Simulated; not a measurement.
Runs of the program on ThSi2. The structure is hexagonal, space group P6/mmm (No. 191). Conventional cell: a = 3.985 Å, b = 3.985 Å, c = 4.220 Å, α = 90.00°, β = 90.00°, γ = 120.00°. Th (site symmetry 6/mmm) is surrounded by 12 Si at 3.12 Å. Si (site symmetry -6m2) is surrounded by 3 Si at 2.30 Å.

```csv
task,level,U,cell,cutoff (eV),basis error allowed,gap on the mesh (eV),pressure (GPa),relaxed volume (Å³/atom)
single point,LDA+U,Th f U = 2 eV,as given,212,0.002 eV/atom,none,(c),-
single point,PBEsol,-,as given,235,0.001 eV/atom,none,3.5,-
relaxation of cell and atoms,LDA,-,relaxed,-,0.002 eV/atom,-,0.0,19.58
single point,LDA+U,Th f U = 8 eV,as given,212,0.002 eV/atom,none,7.8,-
single point,LDA+U,Th f U = 5 eV,as given,212,0.002 eV/atom,none,5.4,-
single point,LDA,-,as given,212,0.002 eV/atom,none,1.5,-
relaxation of cell and atoms,BLYP,-,relaxed,-,0.002 eV/atom,-,0.0,21.67
relaxation of cell and atoms,PBEsol,-,relaxed,-,0.002 eV/atom,-,0.0,19.90
single point,LDA+U,Th f U = 4 eV,as given,212,0.002 eV/atom,none,(a),-
single point,LDA+U,Th f U = 3 eV,as given,212,0.002 eV/atom,none,(b),-
band structure,PBEsol,-,as given,211,0.002 eV/atom,-,3.5,-
```

Alike in all rows: potentials or basis all-electron LAPW, scalar-relativistic; no spin polarisation; k mesh 8 × 8 × 6; smearing fermi-dirac 0.05 eV.

Estimate the missing entries.

(a) 4.6; (b) 3.8; (c) 2.9.

Caveats: spin-orbit coupling is left out, which moves the levels of the heavy elements; U is the effective U less J, on atomic orbitals that reach past the spheres (some runs); U without spin polarisation on a metal has little footing (some runs); the U is typed as a test and isn't derived for this compound (some runs).

A k mesh can miss the band edges, and the runs leave out spin-orbit coupling on Th.

A gap of «none» marks a metal or a gap under the smearing width.

Not every run made on this cell is shown here.

Wall time of the runs with 3 atoms in the input: LDA single point, 3.1 s; PBEsol single point, 4 s; LDA+U single point (5 runs), 4.1 to 4.7 s each; PBEsol band structure, 6 s; BLYP cell relaxation, 19 s; LDA cell relaxation, 20 s; PBEsol cell relaxation, 21 s. They ran on 4 threads of various AMD EPYC processors. Launch command: `dft run input.yaml --threads 4 --pin off --max-ram 12288MiB --backend cpu --events-out ev --progress --plain --runs-dir out`. This isn't a like-for-like benchmark. The hosts were shared with other jobs. The program was a development build.
